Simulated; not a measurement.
CH3CN on a (111) slab of InAs (F-43m (No. 216)), 4 planes, outer planes In (top) and As (bottom), 1 a cell of 66.3 Å², relaxed and still whole (its atoms last):

```yaml
crystal:
  lattice:
    - [8.74940, 0.00000, 0.00000]
    - [-4.37470, 7.57720, 0.00000]
    - [0.00000, 0.00000, 24.06671]
  atoms:
    - { symbol: As, position: [0.50000, 0.00000, 0.33241] }
    - { symbol: As, position: [0.50000, 0.50000, 0.33241] }
    - { symbol: As, position: [0.00000, 0.00000, 0.33241] }
    - { symbol: As, position: [0.00000, 0.50000, 0.33241] }
    - { symbol: In, position: [0.16667, 0.83333, 0.36951] }
    - { symbol: In, position: [0.16667, 0.33333, 0.36951] }
    - { symbol: In, position: [0.66667, 0.83333, 0.36951] }
    - { symbol: In, position: [0.66667, 0.33333, 0.36951] }
    - { symbol: As, position: [0.66641, 0.83137, 0.49008] }
    - { symbol: As, position: [0.66715, 0.33394, 0.49033] }
    - { symbol: As, position: [0.16521, 0.83130, 0.49005] }
    - { symbol: As, position: [0.16521, 0.33029, 0.49159] }
    - { symbol: In, position: [0.33294, 0.66559, 0.51637] }
    - { symbol: In, position: [0.33450, 0.16439, 0.51696] }
    - { symbol: In, position: [0.83302, 0.66576, 0.51990] }
    - { symbol: In, position: [0.83013, 0.16437, 0.51712] }
    - { symbol: C, position: [0.02944, 0.05130, 0.67399] }
    - { symbol: C, position: [0.93877, 0.87348, 0.65189] }
    - { symbol: N, position: [0.86741, 0.73421, 0.63165] }
    - { symbol: H, position: [0.14703, 0.07501, 0.69737] }
    - { symbol: H, position: [0.07079, 0.14594, 0.63933] }
    - { symbol: H, position: [0.94172, 0.07263, 0.70146] }
```

Level of theory: DFT PBE, scalar-relativistic, plane waves, PAW. Settings: cutoff 420 eV, Γ-centred mesh 3×3×1 on the computed 22-atom cell, Gaussian smearing of 0.10 eV; no spin polarisation. The cell repeats along c with a dipole correction in the vacuum.

It binds with 0.15 eV a molecule against the clean slab and the free molecule (no zero-point or thermal terms); its shortest contact is N–In 2.74 Å. Take first-order desorption with no barrier to adsorption, no reaction on the face and an assumed prefactor of 10^13 s⁻¹.

Problem. How long does a molecule stay at 473 K?

Solution. τ = ν⁻¹·exp(E/k_BT) with k_BT = 0.0408 eV: E/k_BT = 3.7, so τ ≈ 4×10^-12 s. At about one hit a site a second (10⁻⁶ mbar) the coverage is near τ × 1 s⁻¹, so a layer needs more than atmospheric pressure.

Problem. Where does its peak lie in a desorption experiment heated at 5 K/s?

Solution. The peak obeys E/(k_B·T_p²) = (ν/β)·exp(−E/k_BT_p). Solving gives T_p ≈ 60 K (E/k_BT_p = 29.0). An error of 0.1 eV in E moves it by about 40 K, and larger molecules have larger prefactors, which lowers it.

Problem. Is this physisorption or chemisorption?

Solution. The tightest contact, N–In 2.74 Å, is 1.29 times the sum of covalent radii, and deformation and lateral interaction add up to -0.01 eV; about 0.02 e cross the plane between them. It lies between the two: closer or more distorted than a van der Waals contact, longer than a covalent bond.

The clean reference is an ideal cut relaxed in this small cell. Real faces with dangling bonds reconstruct or are passivated, and a lower clean face would weaken the binding, shorten τ and lower T_p.

This functional has no dispersion correction, so weak binding is underestimated.

Wall times, where recorded: PBE single point (3 runs, 6 to 22 atoms), 5.2 to 50 s each on 4 threads; PBE cell relaxation (2 atoms), 2.1 min on one thread; PBE relaxation (5 runs, 6 to 22 atoms), 16 s to 46 min each on 4 threads. They ran on various Arm Neoverse and Intel Xeon processors. Launch command of the longest: `dft run input.yaml --threads 4 --pin off --max-ram 10240MiB --backend cpu --events-out ev --progress --plain --runs-dir out`. The times give a sense of scale, and aren't a controlled comparison. The hosts were shared, so the times are rough. The program was a development build.
